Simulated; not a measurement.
The system is CrN.

```
Cr N
1.0
     2.67179    0.00000    0.00000
    -1.33589    2.31383    0.00000
     0.00000    0.00000    2.57894
Cr N
1 1
Direct
  0.66667 0.33333 0.50000
  0.33333 0.66667 0.00000
```

The cell comes from a database or a generator and needn't be the stable form of this composition.

Base run:

```yaml
Program: an electronic-structure code
Functional: PBE
Potentials_or_basis: built-in PAW
Cutoff: "420 eV (not typed: the program's choice for these potentials)"
k_mesh: 10 × 10 × 9
Occupations: fermi-dirac, width 0.05 eV
Spin: collinear spin, ferromagnetic start
Starting_moments: "[3.0, 0.0] μB"
Fixed_moment: 3 μB
```

Its results: pressure 63.7 GPa; site moments Cr +2.41; N -0.03 μB.

Task: After a change of settings the same cell gave: pressure 184.0 GPa; site moments Cr +3.40; N +1.37 μB. Which change was it?
A. fixed moment from 3 μB to 6 μB; moments at the start from [3.0, 0.0] to [6.0, 0.0]
B. fixed moment from 3 μB to 3.8 μB; moments at the start from [3.0, 0.0] to [3.8, 0.0]
C. fixed moment from 3 μB to 2.2 μB; moments at the start from [3.0, 0.0] to [2.2, 0.0]
D. fixed moment from 3 μB to 1.5 μB; moments at the start from [3.0, 0.0] to [1.5, 0.0]

Result: A.

Caveats: the pressure on the cell as given is tens of GPa; the total moment is fixed, so each spin has its own Fermi level; a cell with one magnetic atom can't hold antiferromagnetic order, which such compounds often take; the thresholds are loose for stress.

Cost: 7 timed runs behind this (PBE single point; inputs of 2 atoms) took 1.5 to 2.4 s of wall time each (median 1.6 s), on 2 threads of Intel Xeon Platinum 8375C (Ice Lake). Launch command: `dft run input.yaml --threads 2 --pin off --max-ram 5632MiB --backend cpu --events-out ev --progress --plain --runs-dir out`. The hosts were shared with other jobs. The program was a development build.
